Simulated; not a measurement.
**The cost of changing the moment of KNiF₃ (Pm-3m)**

Computed with an electronic-structure code (plane waves, PAW): PBE+U, U = 6.0 eV, J = 0.7 eV (Liechtenstein form) on Ni d, fully localised double counting, collinear spin, scalar-relativistic, 420 eV, PAW set soft_2, 5×5×5 mesh, Gaussian smearing of 0.05 eV.

```
K Ni F
1.0
     4.00000    0.00000    0.00000
     0.00000    4.00000    0.00000
     0.00000    0.00000    4.00000
K Ni F
1 1 3
Direct
  0.00000 0.00000 0.00000
  0.50000 0.50000 0.50000
  0.50000 0.50000 0.00000
  0.00000 0.50000 0.50000
  0.50000 0.00000 0.50000
```

The structure is that of a cell as deposited in COD, unrelaxed.

Cell and atoms stay fixed. The reference is a free state that was started with parallel moments (start: symmetry kept, no search) and keeps them. It has 8 d electrons in filled orbitals, 2 of them unpaired, the high-spin filling, a gap of 4.46 eV and a whole-number cell moment of 2 μB, as a collinear insulator must have; cell moment 2.00 μB, site moments in spheres Ni 1.76 μB, shell filling Ni 5↑ 3↓, 8.17 e. A natural orbital (eigenvector of a shell's occupation matrix) is counted as filled above 0.75 (0.9 in a metal) and as partly filled from 0.35 up to that; ↑ and ↓ are the spin channels. The formal moment from which the starts were built is 2 μB a cell. The total moment M = N↑ − N↓ was then locked, each spin with its own Fermi level. Locks at 70 % of the formal moment or more started from the reference's natural orbitals, filled by rank with the formal electron count; the others from atoms with scaled moments, and the lock at zero from atoms without moments.

| M (μB/cell) | ΔE (meV/atom) | ΔE (eV/cell) | site moments (μB) | shell filling | E_F↑ − E_F↓ (eV) | flags |
| --- | --- | --- | --- | --- | --- | --- |
| 0.00 | 534.6 | 2.67 | under 0.05 | Ni 3↑(+2 partly) 3↓(+2 partly), 8.48 e | 0.00 | – |
| 1.00 | 371.3 | 1.86 | Ni 1.00 | Ni 3↑(+2 partly) 3↓, 8.41 e | -3.05 | – |
| 1.50 | 205.6 | 1.03 | Ni 1.42 | Ni 5↑ 3↓, 8.32 e | -3.71 | – |
| 1.80 | 86.1 | 0.43 | Ni 1.63 | Ni 5↑ 3↓, 8.24 e | -4.18 | – |

ΔE counts from the reference.

Turning one electron's spin changes M by 2 μB. From the reference, going to 1.80 μB turns 0.10 electrons from spin up to down and costs 0.43 eV, or 4.30 eV per electron turned; going to 1.50 μB turns 0.25 electrons from spin up to down and costs 1.03 eV, or 4.11 eV per electron turned. In a gapped state the first turned electron must leave a filled band of one spin for an empty band of the other, so E(M) has a kink at the free moment. Where both spins are metallic, the slope dE/dM is half the difference of the two Fermi levels, -2.09 eV/μB at M = 1.80 μB. A straight line of that slope from the reference gives 2.09 × 0.20 = 0.418 eV, against 0.430 eV found, near that line and not at half of it as for a parabola: the mark of a kink.

At M = 0.00, 1.00 μB the count of filled and partly filled orbitals of each spin differs from the reference's, which may be the change of moment itself or a change of state.

At M = 0.00 μB the shells hold other numbers of electrons than in the reference (8.48 against 8.17 an ion), so charge has moved as well as spin.

For M = 1.00 μB: The Hubbard term of the energy is 0.17 eV per cell in the reference and 1.74 eV in the locked state. Of the difference of 1.86 eV per cell, the Hubbard term gives 1.57 eV and all other terms 0.29 eV, so most of it is the Hubbard term. The other terms are taken on each state's own density, so they aren't the result of a run without U.

In the reference the fixed cell carries a pressure of 6.3 GPa (the cell is smaller than this level of theory would relax to); relaxing would change energies and could change the order of close states.

With one Ni ion in the cell, Ni moments can't oppose each other.

The points needn't share one orbital state, so they needn't lie on one smooth curve, and a lower state can't be excluded at any of them. For metallic states the mesh is coarse, so energy differences carry some meV/atom. U is one value of a scan, not fitted to this compound, so the states needn't resemble the real material's. Gaps are Kohn–Sham gaps over the k-mesh alone and may be smaller between its points.

Cost: 11 timed runs behind this (inputs of 5 atoms) took 0.97 to 4.8 s of wall time each (median 1.8 s), on 4 threads of Arm Neoverse V2. Launch command: `dft run input.yaml --threads 4 --pin off --max-ram 6144MiB --backend cpu --events-out ev --progress --plain --runs-dir out`. The hosts were shared with other jobs. The program was a development build.
